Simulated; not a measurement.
Runs of the program on NiO2. The structure is trigonal, space group P-3m1 (No. 164). The conventional cell has a = 2.799 Å, b = 2.799 Å, c = 4.618 Å, α = 90.00°, β = 90.00°, γ = 120.00°. Ni (site symmetry -3m) is surrounded by 6 O at 1.88 Å. Around O (site symmetry 3m) lie 3 Ni at 1.88 Å. The cell comes from a database or a generator and needn't be the stable form of this composition.

```csv
task,level,cutoff (eV),points for each segment of the path,gap on the mesh (eV),pressure (GPa),moment (μB),V0 of scaled cells (Å³/atom),B0 (GPa),largest force (eV/Å)
band structure,PBEsol,420,14,0.89,-4.6,0.00,-,-,0.47
band structure,LDA,420,14,0.81,-11.3,0.00,-,-,0.87
equation of state,r2SCAN,500,-,-,-,-,(a),212,-
band structure,PBE,420,14,0.96,2.9,0.00,-,-,0.04
band structure,r2SCAN,500,14,1.39,-5.4,0.00,-,-,0.43
equation of state,LDA,420,-,-,-,-,(b),223,-
equation of state,PBEsol,420,-,-,-,-,10.20,204,-
```

Alike in all rows: potentials or basis built-in PAW; spin collinear, ferromagnetic start; cell as given; k mesh 11 × 11 × 6; smearing fermi-dirac 0.05 eV.

Question: Estimate the missing entries.

Answer: (a) 10.16; (b) 9.86.

Caveats: the starting moments weren't kept (some runs); the PAW data sets come from PBE, with cores solved anew for the run's functional, which leaves a small shift of forces and pressure (some runs); the cell was scaled at fixed shape and fractional positions, which overstates the stiffness of a crystal with free parameters, most of all of layers and chains (some runs); the magnetic or orbital state may not be the lowest (some runs); the PAW data sets were made with another functional, which shifts forces and pressure a little (some runs).

A k mesh can miss the band edges.

Wall times with 3 atoms in the input: PBEsol band structure, 12 s; PBE band structure, 13 s; LDA band structure, 16 s; r2SCAN band structure, 32 s; LDA equation of state, 51 s; PBEsol equation of state, 53 s; r2SCAN equation of state, 2.3 min. They ran on one thread of Intel Xeon at 2.3 GHz. Each time covers all that its run computed. The hosts were shared, and the program was a development build.
